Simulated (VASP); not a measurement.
InAs, 4 atoms in the cell. Symmetry: P6_3mc, No. 186, hexagonal system. Conventional cell: a = 4.311 Å, b = 4.311 Å, c = 7.089 Å, α = 90.00°, β = 90.00°, γ = 120.00°. In (site symmetry 3m) is surrounded by 4 As at 2.64 to 2.65 Å. Around As (site symmetry 3m) lie 4 In at 2.64 to 2.65 Å. Measurements of this composition are mostly on another form, of space group No. 216.

```yaml
Program: VASP 6.6.1
Task: relaxation of cell and atoms
Functional: PBE
Dispersion: TS
Potentials_or_basis: VASP PAW PBE potentials, release 64 (In_d, As)
Cutoff: 600 eV
k_mesh: 7 × 7 × 4
Occupations: fermi-dirac, width 0.05 eV
Spin: no spin polarisation
Further_INCAR_settings: ALGO = Fast; EDIFF = 1e-06; IBRION = 2; EDIFFG = -0.005; NSW = 40; ISIF = 3
```

Potentials or basis: VASP PAW PBE potentials, release 64 (In_d, As).

Run with:

```bash
$ cat potpaw_PBE.64/In_d/POTCAR potpaw_PBE.64/As/POTCAR > POTCAR
$ mpirun -np 1 vasp_std > vasp.out
```

Hardware: 1 thread of Intel(R) Xeon(R) Platinum 8488C (Sapphire Rapids), with other jobs on the host.

Question: Estimate the wall time of this run.

Answer: It took 5 min on 1 thread of Intel(R) Xeon(R) Platinum 8488C (Sapphire Rapids) (shared host), peak memory 0.32 GiB. Counts: scf iterations 76, k points 24, ion steps 13.
